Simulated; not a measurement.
## BiO: the effect of functional

Crystal: BiO.

```xyz
2
Lattice="1.9865 1.1469 3.1014 -1.9865 1.1469 3.1014 0.0000 -2.2938 3.1014" Properties=species:S:1:pos:R:3 pbc="T T T"
Bi    0.0000    0.0000    0.0677
O     0.0000    0.0000    2.4910
```

The cell comes from a database or a generator and needn't be the stable form of this composition.

The cell isn't the ideal one: volume scaled by 0.98.

Alike in all runs:

- Program: an electronic-structure code
- Task: single point
- Potentials or basis: built-in PAW
- k mesh: 8 × 8 × 8
- Occupations: fermi-dirac, width 0.05 eV
- Spin: no spin polarisation

```tsv
functional	cutoff	pressure (GPa)	largest force (eV/Å)
LDA	420 eV (not typed: the program's choice for these potentials)	-3.6	0.04
PBEsol	420 eV (not typed: the program's choice for these potentials)	-1.3	0.03
r2SCAN	500 eV (not typed: the program's choice for these potentials)	?	?
```

What does the run with functional r2SCAN give?

Pressure -0.3 GPa; largest force 0.03 eV/Å.

Caveats: an odd number of electrons without spin polarisation forces a metal; a magnetic or distorted state may lie lower; the PAW data sets come from PBE, with cores solved anew for the run's functional, which leaves a small shift of forces and pressure.

Wall-clock times with 2 atoms in the input: LDA single point, 3.3 s; PBEsol single point, 5.2 s; r2SCAN single point, 8 s. They ran on 2 threads of Intel Xeon at 2.5 GHz (Skylake/Cascade Lake). Each time covers all that its run computed. The hosts were shared with other jobs. The program was a development build.
